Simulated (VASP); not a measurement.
**LiHF2 under changes of volume**

One of the cells (8.301 Å³/atom); the others are scaled copies at fixed shape and fractional positions:

```xyz
4
Lattice="1.4767 0.8526 4.3956 -1.4767 0.8526 4.3956 0.0000 -1.7051 4.3956" Properties=species:S:1:pos:R:3 pbc="T T T"
F     0.0000    0.0000    7.7367
F     0.0000    0.0000    5.4501
Li    0.0000    0.0000    0.0000
H     0.0000    0.0000    6.5934
```

The cell comes from a database or a generator and needn't be the stable form of this composition.

| Property | Result |
| --- | --- |
| Program | VASP 6.6.1 |
| Functional | PBE |
| Potentials or basis | VASP PAW PBE potentials, release 64 (F, Li_sv, H) |
| Cutoff | 520 eV |
| k mesh | 11 × 11 × 11 |
| Occupations | fermi-dirac, width 0.05 eV |
| Spin | no spin polarisation |

```tsv
volume (Å³/atom)	energy over the lowest point (meV/atom)	gap on the mesh (eV)	largest force (eV/Å)
7.650	31.83	8.81	0.583
7.813	21.68	8.68	0.418
7.976	13.71	8.55	0.263
8.301	?	?	?
8.464	1.03	8.21	0.149
8.627	0.00	8.10	0.270
```

Question: What does the run at 8.301 Å³/atom give?

Answer: Energy over the lowest point 3.56 meV/atom; gap on the mesh 8.32 eV; largest force 0.019 eV/Å.

Worked out: A Birch-Murnaghan fit of order 3 (a polynomial in V^(-2/3)) to the other rows has its minimum at 8.67 Å³/atom, just outside them, with B0 = V·E''(V) = 70 GPa and B' = 3.8 at fixed shape and positions, which overstates the stiffness. It gives 3.57 meV/atom at 8.301 Å³/atom, against the run's 3.56. A straight line through the other rows of the gap, of slope -5.88 eV per unit of ln V, gives 8.32 eV, against the run's 8.32.

Energies are extrapolated to zero smearing.

Caveats: the cutoff is under 1.25 times the usual one of these potentials, so pressure, stress and relaxed cells hold a basis-set (Pulay) error; an odd mesh through Γ misses points on the zone boundary, where band edges often lie.

Timing: 6 timed runs behind this (PBE equation of state; inputs of 4 atoms) took 1.7 to 2.3 min of wall time each (median 2.2 min), on one MPI rank of Intel Xeon Platinum 8488C (Sapphire Rapids). Launch command: `mpirun -np 1 vasp_std > vasp.out`. The hosts were shared with other jobs, which can slow a run.
